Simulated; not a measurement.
The system is CuO.

```
Cu O
1.0
     0.00000   -2.11656   -2.11656
    -2.11656    0.00000   -2.11656
     2.11656    2.11656   -4.23312
Cu O
2 2
Direct
  0.50389 0.47699 0.48801
  0.00389 0.97699 0.98801
  0.74611 0.77301 0.76199
  0.24611 0.27301 0.26199
```

The cell comes from a database or a generator and needn't be the stable form of this composition.

The cell isn't the ideal one: all O atoms moved 0.2 Å in one direction.

Below is the output of the program for this cell. Logs are shortened: lines on timing, memory, paths and dates and some standing lists are left out, and cuts for length are marked.

```text
Warning: RAYON_NUM_THREADS=2 ignored (pool sized by the plan → 2); use --threads N
Engine: dft, aarch64-unknown-linux-gnu
Pseudopotentials: kind: paw, level: accurate
Pseudopotential: Cu, paw, valence charge 19, recommended cutoff 1050 eV (high), Cu.paw
Pseudopotential: O, paw, valence charge 6, recommended cutoff 900 eV (normal), O.paw#accurate
Functional definition: PBE
  parameter kappa = 0.804
  parameter beta = 0.06672455060314922
  exchange = pbe_x(kappa = kappa, mu = beta*pi^2/3)
  correlation = pbe_c(beta = beta)
Crystal: 4 atoms, lattice volume = 37.927 Å³
Basis set: ecut = 1050 eV, 2935 PW (Γ), exchange–correlation on 64×64×120 points (8 copies of the dense FFT grid, shifted against one another)
Bands: 30, of which v1, the nominal top of the filled ones, is band 25 counted from 1 (24 counted from 0)
Symmetry: 2 space group operations
Space group: P1 (ITA 1), of the structure as read, at distance tolerance 3.4e-5 Å
k-points: 304 of 600 (time reversal used)
Non-local potential: Cu, projectors of the file, l = 0: 3, l = 1: 3, l = 2: 3, l = 3: 1, l = 4: 1
Non-local potential: O, projectors of the file, l = 0: 2, l = 1: 2, l = 2: 2, l = 3: 1
PAW form: soft (Blöchl's): semilocal exchange-correlation on the pseudo side does not see the compensation charge
PAW one-centre angular grid: Cu, 590 points (default); XC on 64 Gauss nodes
PAW one-centre angular grid: O, 194 points (default); XC on 64 Gauss nodes
Initial density: superposition of atomic densities (chi_scale 0.1, normalization cell, long waves kept (reshape's long-wave potential 0.00 eV rms))
Initial wavefunctions: pseudopotential atomic-orbital guess
Functional: x = pbe(κ = 0.804, μ = 0.2195149727645171), c = pbe(β = 0.06672455060314922)
SCF iter   1: F=—  HF=-14381.616918 eV  |F-HF|=—  |Δ(HF+E_count)|=         —  Δρ=6.88e-2  dr2=7.48e-1  ethr=3.10e-3  ⟨swp⟩=5.6  Hψ=34955  notcnv=0
[... 89 lines left out ...]
  E_band       = -782.146045
  E_kinetic    = 1607.229432
  E_local      = -10059.020922  (includes V_loc(G=0)·N_el)
  E_nonlocal   = 1047.826763
  E_hartree    = 3647.582633
  E_xc         = -452.567549
  E_vxc        = -568.413152  (∫ρ·V_xc dr)
  E_paw        = -3154.415063  (= ΣΔE_a, less E_core_relax)
  E_vpaw       = -104.933777  (= ΣTr[D̂ρ^β], less what the cores' own moments, if any, meet on the grid)
  E_core_relax = -0.000017  (the energy of the cores' relaxation)
  E_aug_tail   = 0.000346  (compensation charges beyond the density's cutoff)
  E_ewald      = -7018.396989
  E_smearing   = -0.024267  (= −TS)
  E_closure    = 0.000000  (closes the sum)
  Σ components = -14381.785634   (vs F -14381.785634, Δ=0.00e0)
--- Forces (eV/Å), atoms counted from 1 ---
  atom   1  Cu     0.00002754    -0.00003203    -0.00007748
  atom   2  Cu     0.00002754    -0.00003203    -0.00007748
  atom   3  O     -0.00002750     0.00003201     0.00007740
  atom   4  O     -0.00002750     0.00003201     0.00007740
  max |Σ_I F_I| component: 1.48e-7 eV/Å
--- Stress (GPa, compression-positive) ---
       -0.009503       0.001096       0.006471
        0.001096      -0.024312      -0.006071
        0.006471      -0.006071       0.031077
  P = ⅓ Tr σ = -0.0009 GPa (-0.009 kbar)
--- Band table (eV; the first three rows and the last of 304) ---
  k-point 0: bands = ["-98.8642", "-98.8631", "-56.2606", "-56.2501", "-56.2469", "-56.2428", "-56.2408", "-56.2398", "-6.2831", "-5.0156", "5.7864", "8.3380", "8.3475", "10.8129", "10.8145", "10.8280", "10.8595", "10.8733", "10.8754", "11.0748", "11.0784", "11.4352", "11.4355", "11.8581", "13.9663", "13.9823", "14.5883", "18.9320", "22.7402", "26.9016"]
  k-point 1: bands = ["-98.8642", "-98.8632", "-56.2597", "-56.2506", "-56.2466", "-56.2426", "-56.2412", "-56.2403", "-6.2102", "-5.1159", "6.0316", "8.4227", "8.4321", "10.0705", "10.2426", "10.2487", "10.8825", "10.8891", "11.1152", "11.3938", "11.3942", "11.6941", "11.6958", "11.7883", "13.8499", "13.8647", "15.1197", "18.7995", "22.9724", "27.1646"]
  k-point 2: bands = ["-98.8639", "-98.8634", "-56.2574", "-56.2521", "-56.2458", "-56.2426", "-56.2422", "-56.2410", "-6.0038", "-5.3760", "6.7190", "8.6727", "8.6818", "8.9173", "9.6091", "9.6169", "10.9864", "10.9919", "11.2579", "11.2816", "11.2835", "11.6184", "12.3906", "12.3929", "13.5187", "13.5301", "16.2255", "18.2935", "23.7770", "27.1224"]
  k-point 303: bands = ["-98.8629", "-98.8629", "-56.2612", "-56.2612", "-56.2478", "-56.2478", "-56.2446", "-56.2446", "-4.9652", "-4.9652", "6.7843", "6.7843", "8.1778", "8.1778", "8.7915", "8.7915", "11.0058", "11.0058", "11.5184", "11.5184", "11.7553", "11.7553", "12.6685", "12.6685", "12.8044", "12.8044", "20.3803", "20.3803", "22.7241", "22.7241"]
--- Relaxed structure (5 steps of the walk, 5 accepted, 1 SCFs on fresh bases) ---
  F+E_penalty+E_count = -14381.78563363 eV   max|allowed force component| = 7.744e-5 eV/Å   (the final SCF, on the basis selected at the relaxed cell)
  cell:  # Å, volume = 38.2269 Å³
    - [0.00040523919528195066, -2.1243770540674634, -2.1175523911727296]
    - [-2.1232618191735617, 0.00011968157816647223, -2.117266833555614]
    - [2.125184251432137, 2.125442813474692, -4.23657578094797]
  atoms:
    - { symbol: Cu, position: [0.4999977944665273, 0.5000004328029254, 0.49999922591421864] }
    - { symbol: Cu, position: [-2.205533472632304e-6, 1.0000004328029253, 0.9999992259142185] }
    - { symbol: O, position: [0.7500022055334731, 0.7499995671970747, 0.7500007740857815] }
    - { symbol: O, position: [0.25000220553347313, 0.2499995671970748, 0.2500007740857815] }
```

Question: Write the input and the command behind it.

Answer: Relaxation of cell and atoms with PBE, no spin polarisation. The files as run (others can give the same):

input.yaml
```yaml
crystal:
  lattice:
    - [0.0, -2.11656, -2.11656]
    - [-2.11656, 0.0, -2.11656]
    - [2.11656, 2.11656, -4.23312]
  atoms:
    - { symbol: Cu, position: [0.50388754, 0.47698801, 0.4880064] }
    - { symbol: Cu, position: [0.00388754, 0.97698801, 0.9880064] }
    - { symbol: O, position: [0.74611246, 0.77301199, 0.7619936] }
    - { symbol: O, position: [0.24611246, 0.27301199, 0.2619936] }
hamiltonian:
  xc: pbe
  pseudopotentials: { kind: paw, level: accurate }
kpoints:
  mp_grid: { grid: [10, 10, 6] }
scf:
  occupations: { method: fermi_dirac, width: 0.05 }
output:
  forces: true
  stress: true
  eigenvalues: true
relax:
  f_tol: 0.01
  max_steps: 40
  cell: { stress_tol: 0.05 }
```

Potentials or basis: built-in PAW earlier set.
The run is started by
```console
$ dft run input.yaml --threads 2 --pin off --max-ram 5632MiB --backend cpu --events-out ev --progress --plain --runs-dir out
```

Caveat: the plane-wave basis is chosen anew once the cell has moved, so the energies of steps on either side of that aren't comparable; the run has no spin polarisation; semilocal functionals often make such compounds metallic where correlation or magnetic order opens a gap, which also shifts bond lengths.

Time and hardware: the PBE cell relaxation behind this (4 atoms in its input) took 7.1 min on 2 threads of Arm Neoverse V2, with a peak memory of 1.2 GiB. The host was shared, so the time is rough. The program was a development build.
